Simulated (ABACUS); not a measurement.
# Zn (P6_3/mmc) in ABACUS: equation of state

Aim: energy against volume of Zn in PBEsol, for its equilibrium volume and stiffness.

All numbers are computed with ABACUS 3.10.1; they aren't measurements. Logs are shortened: lines on timing, memory, paths and dates and some standing lists are left out, and cuts for length are marked.

**1. Starting point**

Symmetry: P6_3/mmc, No. 194, hexagonal system. The conventional cell has a = 2.670 Å, b = 2.670 Å, c = 4.966 Å, α = 90.00°, β = 90.00°, γ = 120.00°. Zn (site symmetry -6m2) has 12 Zn at 2.67 to 2.92 Å as nearest neighbours.

**2. Equation of state, PBEsol, 14.41 Å³/atom (volume scaled by 0.94)**

INPUT reads:

```
INPUT_PARAMETERS
suffix              Zn
calculation         scf
basis_type          pw
pseudo_dir          ./
symmetry            1
dft_functional      pbesol
ecutwfc             84
pseudo_rcut         7
nspin               1
nbands              24
ks_solver           dav
smearing_method     fd
smearing_sigma      0.00367493
scf_thr             1e-08
scf_nmax            100
mixing_type         broyden
mixing_beta         0.7
cal_force           1
cal_stress          1
kpar                4
```

STRU reads:

```
ATOMIC_SPECIES
Zn 65.3800 Zn.upf

LATTICE_CONSTANT
1.8897261246

LATTICE_VECTORS
2.6154949103 0.0000000000 0.0000000000
-1.3077474551 2.2650850358 0.0000000000
0.0000000000 0.0000000000 4.8646246159

ATOMIC_POSITIONS
Direct

Zn
0.0
2
0.6666666667 0.3333333333 0.7500000000 1 1 1
0.3333333333 0.6666666667 0.2500000000 1 1 1
```

KPT reads:

```
K_POINTS
0
Gamma
11 11 6 0 0 0
```

Potentials or basis: PseudoDojo NC SR 0.4.1 PBEsol standard, plane waves.

Command:

```sh
$ OMP_NUM_THREADS=1 mpirun -np 4 abacus > log
```

running log:

```text
ABACUS v3.10.1

               Atomic-orbital Based Ab-initio Computation at UStc

 ------------------------------------------------------------------------------------

 READING GENERAL INFORMATION
                           global_out_dir = OUT.Zn/
                           global_in_card = INPUT
                               pseudo_dir = ./
                              orbital_dir =
                                    DSIZE = 4
                                    GSIZE = 1

 READING UNITCELL INFORMATION
                                    ntype = 1
                  lattice constant (Bohr) = 1.88973
              lattice constant (Angstrom) = 1

 READING ATOM TYPE 1
                               atom label = Zn
                      L=0, number of zeta = 1
                      L=1, number of zeta = 1
                      L=2, number of zeta = 1
             number of atom for this type = 2

                        TOTAL ATOM NUMBER = 2
DIRECT COORDINATES
    atom                   x                   y                   z     mag                  vx                  vy                  vz
taud_Zn1            0.6666666667        0.3333333333        0.7500000000  0.0000        0.0000000000        0.0000000000        0.0000000000
taud_Zn2            0.3333333333        0.6666666667        0.2500000000  0.0000        0.0000000000        0.0000000000        0.0000000000

                          Volume (Bohr^3) = 194.484
                             Volume (A^3) = 28.8196

 Lattice vectors: (Cartesian coordinate: in unit of a_0)
             +2.61549                  +0                  +0
             -1.30775            +2.26509                  +0
                   +0                  +0            +4.86462
 Reciprocal vectors: (Cartesian coordinate: in unit of 2 pi/a_0)
            +0.382337           +0.220742                  -0
                   -0           +0.441485                  -0
                   +0                  -0           +0.205566
 The esolver type has been set to : ksdft_pw

                PAO radial cut off (Bohr) = 7

 Read in pseudopotential file is Zn.upf
                     pseudopotential type = NC
          exchange-correlation functional = PBESOL
                 nonlocal core correction = 1
                        valence electrons = 20
                                     lmax = 2
                           number of zeta = 4
                     number of projectors = 6
                           L of projector = 0
                           L of projector = 0
                           L of projector = 1
                           L of projector = 1
                           L of projector = 2
                           L of projector = 2
     initial pseudo atomic orbital number = 20

 SETUP THE ELECTRONS NUMBER
            electron number of element Zn = 20
      total electron number of element Zn = 40
            AUTOSET number of electrons:  = 40
                           occupied bands = 20
                                   NBANDS = 24
                                   NLOCAL = 18

%%%%%%%%%%%%%%%%%%%%%%%%%%%%%%%%%%%%%%%%%%%%%%%%%%%%%%%%%%%%%%%%%%%%%%%%%%%%%%%%%%%%%%%%%%%%%%%%%%%%%%%%%%
 Warning: the number of valence electrons in pseudopotential > 12 for Zn: [Ar] 3d10 4s2
 Pseudopotentials with additional electrons can yield (more) accurate outcomes, but may be less efficient.
 If you're confident that your chosen pseudopotential is appropriate, you can safely ignore this warning.
%%%%%%%%%%%%%%%%%%%%%%%%%%%%%%%%%%%%%%%%%%%%%%%%%%%%%%%%%%%%%%%%%%%%%%%%%%%%%%%%%%%%%%%%%%%%%%%%%%%%%%%%%%

 SETUP THE PLANE WAVE BASIS
 energy cutoff for charge/potential (unit:Ry) = 336
            fft grid for charge/potential = [ 30, 30, 54 ]
                        fft grid division = [ 1, 1, 1 ]
        big fft grid for charge/potential = [ 30, 30, 54 ]
                                     nbxx = 48600
                                     nrxx = 48600

 SETUP PLANE WAVES FOR CHARGE/POTENTIAL
                    number of plane waves = 20279
                         number of sticks = 559

 PARALLEL PW FOR CHARGE/POTENTIAL
     PROC   COLUMNS(POT)             PW
        1            559          20279
 --------------- sum -------------------
        1            559          20279
                            number of |g| = 1034
                                  max |g| = 30.3823
                                  min |g| = 0

----------- Double Check Mixing Parameters Begin ------------
mixing_type: broyden
mixing_beta: 0.7
mixing_gg0: 1
mixing_gg0_min: 0.1
mixing_ndim: 8
----------- Double Check Mixing Parameters End ------------

 LATTICE VECTORS: (CARTESIAN COORDINATE: IN UNIT OF A0)
             +2.61549                  +0                  +0
             -1.30775            +2.26509                  +0
                   +0                  +0            +4.86462
                       right hand lattice = 1
[... 34 lines left out ...]
                                       S1 = 7
                                       S3 = 2
                                       S4 = 0
                                       S6 = 2
               POINT GROUP IN SPACE GROUP = D_6h

 SETUP K-POINTS
                                    nspin = 1
                   Input type of k points = Monkhorst-Pack(Gamma)
                                   nkstot = 726
                       right hand lattice = 1
(for reciprocal lattice: )
                             BRAVAIS TYPE = 4
                     BRAVAIS LATTICE NAME = 04. Hexagonal cell
                                    ibrav = 4
                       right hand lattice = 1
(for k-lattice: )
                             BRAVAIS TYPE = 4
                     BRAVAIS LATTICE NAME = 04. Hexagonal cell
                                    ibrav = 4
                       right hand lattice = 1
                        ROTATION MATRICES = 24
                               nkstot_ibz = 64
K-POINTS REDUCTION ACCORDING TO SYMMETRY
     IBZ    DIRECT_X    DIRECT_Y    DIRECT_Z  WEIGHT  ibz2bz
       1  0.00000000  0.00000000  0.00000000  0.0014       0
       2 -0.09090909  0.09090909  0.00000000  0.0083       1
       3 -0.18181818  0.18181818  0.00000000  0.0083       2
       4 -0.27272727  0.27272727  0.00000000  0.0083       3
       5 -0.36363636  0.36363636  0.00000000  0.0083       4
       6 -0.45454545  0.45454545  0.00000000  0.0083       5
[... 22 lines left out ...]
      29 -0.27272727  0.45454545  0.16666667  0.0331     146
      30  0.45454545  0.36363636  0.16666667  0.0331     147
[... 34 further k points ...]

                               nkstot now = 64
[... K-POINTS DIRECT COORDINATES: 64 rows ...]

           k-point number in this process = 16
       minimum distributed K point number = 16
[... stars of the k points ...]

[... K-POINTS CARTESIAN COORDINATES: 16 rows ...]

[... K-POINTS DIRECT COORDINATES: 16 rows ...]

 SETUP PLANE WAVES FOR WAVE FUNCTIONS
     energy cutoff for wavefunc (unit:Ry) = 84
              fft grid for wave functions = [ 30, 30, 54 ]
                    number of plane waves = 3553
                         number of sticks = 187

 PARALLEL PW FOR WAVE FUNCTIONS
     PROC   COLUMNS(POT)             PW
        1            187           3553
 --------------- sum -------------------
        1            187           3553

 SETUP NONLOCAL PSEUDOPOTENTIALS IN PLANE WAVE BASIS
 Zn non-local projectors:
 projector 1 L=0
 projector 2 L=0
 projector 3 L=1
 projector 4 L=1
 projector 5 L=2
 projector 6 L=2
      TOTAL NUMBER OF NONLOCAL PROJECTORS = 36

 Init Non-Local PseudoPotential table :
 Init Non-Local-Pseudopotential done.

                                     npwx = 2553

 Make real space PAO into reciprocal space.
       max mesh points in Pseudopotential = 701
     dq(describe PAO in reciprocal space) = 0.01
                                    max q = 1104

 number of pseudo atomic orbitals for Zn is 4
WARNING: norm of atomic wavefunction # 3 of atomic type Zn is 0.999997, renormalized
WARNING: norm of atomic wavefunction # 4 of atomic type Zn is 0.998493, renormalized

 -------------------------------------------
 SELF-CONSISTENT
 -------------------------------------------
                                 init_chg = atomic

 PW ALGORITHM --------------- ION=   1  ELEC=   1--------------------------------
 Notice: Threshold on eigenvalues was too large.
 hsover_error=0.4 > DRHO=0.064107
 Origin diag ethr = 0.01
 New diag ethr = 0.000160267

 Density error is 0.0665154121437
                          Error Threshold = 0.000160267446267
----------------------------------------------------------
     Energy           Rydberg                 eV
----------------------------------------------------------
 E_KohnSham     -835.6420280745      -11369.4930700895
 E_Harris       -842.8948845915      -11468.1732454964
 E_Fermi        1.1724000505         15.9513210222
----------------------------------------------------------
[... 51 lines left out ...]
 Density error is 6.1315906036e-09
                          Error Threshold = 4.94142044631e-09
----------------------------------------------------------
     Energy           Rydberg                 eV
----------------------------------------------------------
 E_KohnSham     -835.6656604469      -11369.8146050106
 E_KS(sigma->0) -835.6654909017      -11369.8122982307
 E_Harris       -835.6650854705      -11369.8067820563
 E_band         -74.1657725312       -1009.0771029957
 E_one_elec     -517.6825933426      -7043.4330248763
 E_Hartree      272.0823046081       3701.8696676421
 E_xc           -88.9673007415       -1210.4622257636
 E_Ewald        -501.0977318806      -6817.7844084530
 E_entropy(-TS) -0.0003390903        -0.0046135598
 E_descf        0.0000000000         0.0000000000
 E_exx          0.0000000000         0.0000000000
 E_Fermi        1.1527070256         15.6833836728
----------------------------------------------------------

 charge density convergence is achieved
 final etot is -11369.814605 eV
 EFERMI = 15.683383673 eV

 STATE ENERGY(eV) AND OCCUPATIONS    NSPIN == 1
 1/16 kpoint (Cartesian) = 0.0000 0.0000 0.0000 (2553 pws)
       1       -110.495     0.00275482
       2       -110.494     0.00275482
       3       -64.8063     0.00275482
       4       -64.7905     0.00275482
       5       -64.7860     0.00275482
       6       -64.7860     0.00275482
[... 146 lines left out ...]
      23        21.0322    5.74578e-49
      24        22.3236    3.48257e-60

[... levels at 10 further k points ...]

------------------------------------------------------------------------------------------
 TOTAL-FORCE (eV/Angstrom)
------------------------------------------------------------------------------------------
                       Zn1         0.0000000000         0.0000000000         0.0000000000
                       Zn2         0.0000000000         0.0000000000         0.0000000000
------------------------------------------------------------------------------------------

----------------------------------------------------------------
 TOTAL-STRESS (KBAR)
----------------------------------------------------------------
        -4.9750139505         0.0000000001         0.0000000000
         0.0000000001        -4.9750139504         0.0000000000
         0.0000000000         0.0000000000       -25.6214116193
----------------------------------------------------------------
 TOTAL-PRESSURE: -11.857147 KBAR

 --------------------------------------------
 !FINAL_ETOT_IS -11369.8146050106170151 eV
 --------------------------------------------
```

Wall time 6.8 s (4 MPI ranks of AMD EPYC 9R45 (Zen 5), shared host); peak memory 0.36 GiB.

Results:

| Item | Value |
| --- | --- |
| Free energy | -11369.8146 eV |
| Pressure | -1.2 GPa |
| Band gap on the k mesh | none (metal or under the smearing width) |

**3. Equation of state, PBEsol, 14.72 Å³/atom (volume scaled by 0.96)**

INPUT is that of step 2.

STRU reads:

```
ATOMIC_SPECIES
Zn 65.3800 Zn.upf

LATTICE_CONSTANT
1.8897261246

LATTICE_VECTORS
2.6339144954 0.0000000000 0.0000000000
-1.3169572477 2.2810368644 0.0000000000
0.0000000000 0.0000000000 4.8988836645

ATOMIC_POSITIONS
Direct

Zn
0.0
2
0.6666666667 0.3333333333 0.7500000000 1 1 1
0.3333333333 0.6666666667 0.2500000000 1 1 1
```

KPT is that of step 2.

Potentials or basis: PseudoDojo NC SR 0.4.1 PBEsol standard, plane waves.

Command:

```sh
$ OMP_NUM_THREADS=1 mpirun -np 4 abacus > log
```

It took 7.2 s on 4 MPI ranks of AMD EPYC 9R45 (Zen 5), shared host; peak memory 0.36 GiB.

Results (log left out):

```
Free energy            : -11369.8064 eV
Pressure               : -2.9 GPa
Band gap on the k mesh : none (metal or under the smearing width)
```

**4. Equation of state, PBEsol, 15.02 Å³/atom (volume scaled by 0.98)**

INPUT is that of step 3.

STRU reads:

```
ATOMIC_SPECIES
Zn 65.3800 Zn.upf

LATTICE_CONSTANT
1.8897261246

LATTICE_VECTORS
2.6520799970 0.0000000000 0.0000000000
-1.3260399985 2.2967686502 0.0000000000
0.0000000000 0.0000000000 4.9326701367

ATOMIC_POSITIONS
Direct

Zn
0.0
2
0.6666666667 0.3333333333 0.7500000000 1 1 1
0.3333333333 0.6666666667 0.2500000000 1 1 1
```

KPT is that of step 3.

Command:

```sh
$ OMP_NUM_THREADS=1 mpirun -np 4 abacus > log
```

It took 7.2 s on 4 MPI ranks of AMD EPYC 9R45 (Zen 5), shared host; peak memory 0.36 GiB.

The run converged. Its results:

```yaml
Free_energy: -11369.7922 eV
Pressure: -4.4 GPa
Band_gap_on_the_k_mesh: none (metal or under the smearing width)
```

**5. Equation of state, PBEsol, 15.33 Å³/atom**

INPUT is that of step 4.

STRU reads:

```
ATOMIC_SPECIES
Zn 65.3800 Zn.upf

LATTICE_CONSTANT
1.8897261246

LATTICE_VECTORS
2.6700000000 0.0000000000 0.0000000000
-1.3350000000 2.3122878281 0.0000000000
0.0000000000 0.0000000000 4.9660000000

ATOMIC_POSITIONS
Direct

Zn
0.0
2
0.6666666667 0.3333333333 0.7500000000 1 1 1
0.3333333333 0.6666666667 0.2500000000 1 1 1
```

KPT is that of step 4.

Command:

```sh
$ OMP_NUM_THREADS=1 mpirun -np 4 abacus > log
```

Wall time 7.2 s (4 MPI ranks of AMD EPYC 9R45 (Zen 5), shared host); peak memory 0.36 GiB.

Results (log left out):

```
Free energy            : -11369.7725 eV
Pressure               : -5.7 GPa
Band gap on the k mesh : none (metal or under the smearing width)
```

**6. Equation of state, PBEsol, 15.64 Å³/atom (volume scaled by 1.02)**

INPUT is that of step 5.

STRU reads:

```
ATOMIC_SPECIES
Zn 65.3800 Zn.upf

LATTICE_CONSTANT
1.8897261246

LATTICE_VECTORS
2.6876826345 0.0000000000 0.0000000000
-1.3438413173 2.3276014388 0.0000000000
0.0000000000 0.0000000000 4.9988883757

ATOMIC_POSITIONS
Direct

Zn
0.0
2
0.6666666667 0.3333333333 0.7500000000 1 1 1
0.3333333333 0.6666666667 0.2500000000 1 1 1
```

KPT is that of step 5.

Potentials or basis: PseudoDojo NC SR 0.4.1 PBEsol standard, plane waves.

Command:

```sh
$ OMP_NUM_THREADS=1 mpirun -np 4 abacus > log
```

Wall time 7.3 s (4 MPI ranks of AMD EPYC 9R45 (Zen 5), shared host); peak memory 0.4 GiB.

The run converged. Its results:

* Free energy: -11369.7482 eV
* Pressure: -6.8 GPa
* Band gap on the k mesh: none (metal or under the smearing width)

**7. Equation of state, PBEsol, 15.94 Å³/atom (volume scaled by 1.04)**

INPUT is that of step 6.

STRU reads:

```
ATOMIC_SPECIES
Zn 65.3800 Zn.upf

LATTICE_CONSTANT
1.8897261246

LATTICE_VECTORS
2.7051356082 0.0000000000 0.0000000000
-1.3525678041 2.3427161574 0.0000000000
0.0000000000 0.0000000000 5.0313495994

ATOMIC_POSITIONS
Direct

Zn
0.0
2
0.6666666667 0.3333333333 0.7500000000 1 1 1
0.3333333333 0.6666666667 0.2500000000 1 1 1
```

KPT is that of step 6.

Command:

```sh
$ OMP_NUM_THREADS=1 mpirun -np 4 abacus > log
```

Run time: 7.3 s. Hardware: 4 MPI ranks of AMD EPYC 9R45 (Zen 5), shared host; peak memory 0.4 GiB.

It converged, with:

- Free energy: -11369.7198 eV
- Pressure: -7.8 GPa
- Band gap on the k mesh: none (metal or under the smearing width)

**8. Equation of state, PBEsol, 16.25 Å³/atom (volume scaled by 1.06)**

INPUT is that of step 7.

STRU reads:

```
ATOMIC_SPECIES
Zn 65.3800 Zn.upf

LATTICE_CONSTANT
1.8897261246

LATTICE_VECTORS
2.7223662359 0.0000000000 0.0000000000
-1.3611831179 2.3576383187 0.0000000000
0.0000000000 0.0000000000 5.0633972761

ATOMIC_POSITIONS
Direct

Zn
0.0
2
0.6666666667 0.3333333333 0.7500000000 1 1 1
0.3333333333 0.6666666667 0.2500000000 1 1 1
```

KPT is that of step 7.

Command:

```sh
$ OMP_NUM_THREADS=1 mpirun -np 4 abacus > log
```

Wall time 7.5 s (4 MPI ranks of AMD EPYC 9R45 (Zen 5), shared host); peak memory 0.4 GiB.

The run converged. Its results:

```yaml
Free_energy: -11369.6879 eV
Pressure: -8.7 GPa
Band_gap_on_the_k_mesh: none (metal or under the smearing width)
```

**9. Equation of state, PBEsol**

Potentials or basis: PseudoDojo NC SR 0.4.1 PBEsol standard, plane waves.

No new run: the results of the series are fitted here.

Results:

```
Equilibrium volume                        : 14.21 Å³/atom (rough: see the caveat)
Bulk modulus at fixed shape and positions : 93 GPa (rough)
```

Energy against volume, from the lowest point:
```csv
volume (Å³/atom),energy (meV/atom)
14.410,0.00
14.716,4.08
15.023,11.22
15.330,21.04
15.636,33.20
15.943,47.39
16.249,63.35
```

Caveat: the minimum lies near or beyond the end of the volumes run; the cell was scaled at fixed shape and fractional positions, which overstates the stiffness of a crystal with free parameters, most of all of layers and chains.
